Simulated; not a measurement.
Crystal: YSb.

```xyz
2
Lattice="0.0000 3.0950 3.0950 3.0950 0.0000 3.0950 3.0950 3.0950 0.0000" Properties=species:S:1:pos:R:3 pbc="T T T"
Sb    0.0000    0.0000    0.0000
Y     3.0950    3.0950    3.0950
```

- Program: an electronic-structure code
- Task: relaxation of cell and atoms
- Functional: revPBE
- Dispersion: D4
- Potentials or basis: all-electron LAPW, scalar-relativistic
- Basis error allowed: 0.001 eV/atom
- k mesh: 8 × 8 × 8
- Occupations: fermi-dirac, width 0.05 eV
- Spin: no spin polarisation

At the start: volume 29.65 Å³/atom.

Where does the relaxation end?

Over 4 steps the energy falls by 3.8 meV/atom and the volume is 28.92 Å³/atom (-2.5 %); space group Fm-3m (No. 225, to 0.05 Å).

The path:
```tsv
step	energy change (eV)	largest force (eV/Å)	volume (Å³)
1	0.0000	0.0000	59.29
2	-0.0030	0.0000	56.66
3	-0.0075	0.0000	57.83
4	-0.0075	0.0000	57.83
```

Final structure:
```xyz
2
Lattice="0.0000 3.0694 3.0694 3.0694 0.0000 3.0694 3.0694 3.0694 0.0000" Properties=species:S:1:pos:R:3 pbc="T T T"
Sb    0.0000    0.0000    0.0000
Y     3.0694    3.0694    3.0694
```

Timing: the revPBE+D4 cell relaxation behind this (2 atoms in its input) took 19 s on one thread of Arm Neoverse V2, with a peak memory of 0.31 GiB. The command was `dft run input.yaml --threads 1 --pin off --max-ram 3072MiB --backend cpu --events-out ev --progress --plain --runs-dir out`. The host was shared, and the program was a development build.
